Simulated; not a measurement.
SrAlSi: what changed settings do

The reference input for the program (plane-wave DFT with PAW):

```yaml
crystal:
  lattice:
    - [4.2497802178, 0.0, 0.0]
    - [-2.1248901089, 3.6804176291, 0.0]
    - [0.0, 0.0, 4.77949609]
  atoms:
    - { symbol: Sr, position: [0.0, 0.0, 0.0] }
    - { symbol: Al, position: [0.66666667, 0.33333333, 0.5] }
    - { symbol: Si, position: [0.33333333, 0.66666667, 0.5] }
basis:
  ecutwfc: 420
kpoints:
  mp_grid: { grid: [6, 6, 4] }
hamiltonian:
  xc: pbe
scf:
  occupations: { method: gaussian, width: 0.1 }
output:
  forces: true
  stress: true
  eigenvalues: true
```

Command:

```bash
dft run input.yaml --threads 1 --pin off --max-ram 1331MiB --backend cpu --events-out ev --progress --plain --runs-dir out
```

The run converges in 6 SCF iterations on 21 irreducible k-points: pressure 0.31 GPa, no gap.

The inputs are trials, many of them unsound on purpose. Their numbers show the effect of the settings and aren't properties of the material. Each trial's input is given as a difference from the reference's; energies are extrapolated to zero smearing where there is one, and pressure is positive in compression. Charged cells sit in a uniform background, and their pressures hang on that convention.

Question: Trial 1:

```diff
 hamiltonian:
-  xc: pbe
+  xc: pbesol
+  dispersion: d3bjatm
 scf:
+  algorithm: density_mixing
+  max_iter: 72
```

How does this run end?

Answer: The run converges in 6 SCF iterations on 21 irreducible k-points: pressure -3.12 GPa, no gap.

Question: Trial 2:

```diff
+total_charge: 0.1
 hamiltonian:
-  xc: pbe
+  xc: 3
 scf:
+  max_iter: 68
```

What does the program give?

Answer: The program refuses the input:

```text
Error: YAML parse error: error: line 16 column 7: hamiltonian.xc: expected a functional name (`lda`, `pbe`, `pbesol`, `rpbe`, `revpbe`, `blyp`, `pbe0`, `revpbe0`, `b3lyp`, `b3lyp5`, `hse06`, `wpbeh`, `hiss`, `lc_wpbe`, `cam_b3lyp`, `hf`, `r2scan` …), a composition map {exchange, correlation, exx} …
```

Next try, with these keys changed back:

```diff
 hamiltonian:
-  xc: 3
+  xc: pbe
```

The run converges in 6 SCF iterations on 21 irreducible k-points: pressure 1.46 GPa (with the neutralising background of the charged cell), no gap.

Question: Trial 3 (origin moved):

```diff
 crystal:
   atoms:
-    - { symbol: Sr, position: [0.0, 0.0, 0.0] }
-    - { symbol: Al, position: [0.66666667, 0.33333333, 0.5] }
-    - { symbol: Si, position: [0.33333333, 0.66666667, 0.5] }
+    - { symbol: Sr, position: [0.905, 0.745, 0.95] }
+    - { symbol: Al, position: [1.5716666667, 1.0783333333, 1.45] }
+    - { symbol: Si, position: [1.2383333333, 1.4116666667, 1.45] }
 kpoints:
-  mp_grid: { grid: [6, 6, 4] }
+  mp_grid: { grid: [2, 7, 1] }
 scf:
-  occupations: { method: gaussian, width: 0.1 }
+  occupations: { method: fermi_dirac, width: "3000 K" }
+  mixing: { beta: 0.6 }
+  initial_density: { chi_scale: 0, normalization: atom }
+  max_iter: 64
```

How does this run end?

Answer: The run converges in 8 SCF iterations on 8 irreducible k-points: energy 441 meV per atom above the reference, pressure 0.37 GPa, largest force 0.203 eV/Å, no gap. It warns that the mesh lowers the symmetry.

Question: Trial 4 (origin moved):

```diff
 crystal:
   atoms:
-    - { symbol: Sr, position: [0.0, 0.0, 0.0] }
-    - { symbol: Al, position: [0.66666667, 0.33333333, 0.5] }
-    - { symbol: Si, position: [0.33333333, 0.66666667, 0.5] }
+    - { symbol: Sr, position: [0.753, 0.487, 0.042] }
+    - { symbol: Al, position: [1.4196666667, 0.8203333333, 0.542] }
+    - { symbol: Si, position: [1.0863333333, 1.1536666667, 0.542] }
 basis:
-  ecutwfc: 420
+  ecutwfc: 160
+  xc_grid: 1
 scf:
-  occupations: { method: gaussian, width: 0.1 }
+  occupations: { method: methfessel_paxton, width: 0.27 }
+  n_extra_bands: 2
```

How does this run end?

Answer: The run converges in 7 SCF iterations on 21 irreducible k-points: energy 873 meV per atom above the reference, pressure 3.09 GPa (unreliable at so low a cutoff), no gap. It warns that the cutoff lies under the recommended one, 420 eV for these potentials; that the model core charge isn't resolved on the dense grid.

Question: Trial 5:

```diff
 crystal:
   atoms:
-    - { symbol: Si, position: [0.33333333, 0.66666667, 0.5] }
+    - { symbol: Xx, position: [0.333333, 0.666667, 0.5] }
 scf:
-  occupations: { method: gaussian, width: 0.1 }
+  occupations: { method: gaussian }
+  convergence: { dr2_threshold: "1e-12 eV" }
+  max_iter: 57
```

What happens?

Answer: The program refuses the input:

```text
Error: YAML parse error: error: line 9 column 17: `Xx` is not an element symbol (H … Og, case-exact)
```

Next try, with these keys changed back:

```diff
 crystal:
   atoms:
-    - { symbol: Xx, position: [0.333333, 0.666667, 0.5] }
+    - { symbol: Si, position: [0.3333333333, 0.6666666667, 0.5] }
```

The run converges in 10 SCF iterations on 21 irreducible k-points: the reference's energy to 0.01 meV per atom, pressure 0.31 GPa, no gap.

Question: Trial 6:

```diff
 kpoints:
-  mp_grid: { grid: [6, 6, 4] }
+  mp_grid: { grid: [4, 4, 2] }
 scf:
-  occupations: { method: gaussian, width: 0.1 }
+  occupations: { method: fermi_dirac }
+  max_iter: 300
```

What does the program give?

Answer: The run converges in 7 SCF iterations on 8 irreducible k-points: energy 14.5 meV per atom above the reference, pressure 0.24 GPa, no gap.

Question: Trial 7:

```diff
 kpoints:
-  mp_grid: { grid: [6, 6, 4] }
+  mp_grid: { grid: [4, 4] }
+  band_path: { path: [VBM, CBM], npoints: 5 }
 scf:
-  occupations: { method: gaussian, width: 0.1 }
+  occupations: { method: gaussian, width: 0.012 }
+  max_iter: 61
```

How does this run end?

Answer: The program refuses the input:

```text
Error: YAML parse error: error: line 13 column 14: invalid length 2, expected an array of length 3
```

Next try, with these keys changed back:

```diff
 kpoints:
-  mp_grid: { grid: [4, 4] }
+  mp_grid: { grid: [6, 6, 4] }
```

The run converges in 6 SCF iterations on 21 irreducible k-points: energy 0.46 meV per atom above the reference, pressure 0.31 GPa, no gap.